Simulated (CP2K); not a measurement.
**Equation of state of BePd under LDA**

The structure is cubic, space group Pm-3m (No. 221). The conventional cell has a = 2.813 Å, b = 2.813 Å, c = 2.813 Å, α = 90.00°, β = 90.00°, γ = 90.00°. Pd (site symmetry m-3m) is surrounded by 8 Be at 2.44 Å. Be (site symmetry m-3m) is surrounded by 8 Pd at 2.44 Å.

The cell was scaled at fixed shape and fractions and run with CP2K, GTH_POTENTIALS Pd GTH-PADE-q18, Be GTH-PADE-q4; TZVP-MOLOPT-PBE-GTH basis; LDA, k mesh 9 × 9 × 9 on the cell of 2 atoms, fermi-dirac occupations of 0.0259 eV, no spin polarisation, no spin-orbit coupling. Energies are those that the program minimises, any entropy of the smearing included. For a metal such a mesh isn't converged to the digits shown.

| V (Å³/atom) | energy over the lowest row (meV/atom) |
| --- | --- |
| 10.4618 | 1.18 |
| 10.6844 | 0.00 |
| 10.9070 | 4.80 |
| 11.1296 | ? |
| 11.3522 | 29.75 |
| 11.5748 | 48.81 |
| 11.7974 | 71.59 |

Question: Fit the third-order Birch-Murnaghan form, give V0, B0 and B′, and predict the energy left open.

Answer: With y = (V0/V)^(2/3), E = E0 + (9 V0 B0/16) [(y - 1)³ B′ + (y - 1)² (6 - 4y)]. Least squares through the rows shown give V0 = 10.6139 Å³/atom, E0 = -0.31 meV, B0 = 212.7 GPa (1 eV/Å³ = 160.218 GPa) and B′ = 4.60, with a largest miss of 0.01 meV. At V = 11.1296 the form with these constants gives 14.91 meV; the run gave 14.90 meV an atom.

Timing: the LDA equation of state behind this (2 atoms in its input) took 5.7 min on one thread of Arm Neoverse V1. The host was shared with other jobs, which can slow a run.
